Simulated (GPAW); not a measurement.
Write a Python script for GPAW 26.7.0 that does the following.

- Task: single point
- Functional: PBE
- Potentials or basis: GPAW PAW data sets (gpaw-data 1.2.1)
- Cutoff: 600 eV
- Basis: pw
- k mesh: 7 × 7 × 4
- Occupations: fermi-dirac, width 0.05 eV
- Spin: no spin polarisation
- Maxiter: 150

The structure of CuI lies in POSCAR:

```
CuI
1.0
    4.3100000000      0.0000000000      0.0000000000
   -2.1550000000      3.7325694903      0.0000000000
    0.0000000000      0.0000000000      7.0900000000
I Cu
2 2
Direct
    0.6666666667      0.3333333333      0.8850000000
    0.3333333333      0.6666666667      0.3850000000
    0.6666666667      0.3333333333      0.5000000000
    0.3333333333      0.6666666667      0.0000000000
```

Measurements of this composition are mostly on another form, of space group No. 216.

The input as run:

run.py

```python
from ase.io import read
from gpaw import PW
from gpaw.dft import DFT

atoms = read('POSCAR')

dft = DFT(atoms,
          mode=PW(600),
          xc='PBE',
          kpts={'size': (7, 7, 4), 'gamma': True},
          occupations={'name': 'fermi-dirac', 'width': 0.05},
          nbands=34,
          convergence={'density': 1e-05, 'energy': 1e-05},
          maxiter=150,
          txt='gpaw.txt')
print(f'Energy: {dft.calculate_energy():.6f} eV')
print('Forces (eV/A):')
print(dft.calculate_forces().round(4))
print('Stress (eV/A^3):', dft.calculate_stress().round(6))
dft.write_gpw_file('gs.gpw')
```

Potentials or basis: GPAW PAW data sets (gpaw-data 1.2.1), pw.

Command:

```bash
$ OMP_NUM_THREADS=1 python run.py
```

It gave:

```json
{
  "Pressure": "0.1 GPa",
  "Largest force": "0.165 eV/Å",
  "Band gap on the k mesh": "1.12 eV, direct"
}
```

Caveat: with these Cu and Au data sets, volumes or pressures lay over 1.5 % or 2 GPa off other programs in two to four cells of ten; spin-orbit coupling is left out, which moves the levels of the heavy elements.

It took 56 s on 1 thread of Intel(R) Xeon(R) Platinum 8488C (Sapphire Rapids), on a shared host, peak memory 0.25 GiB.
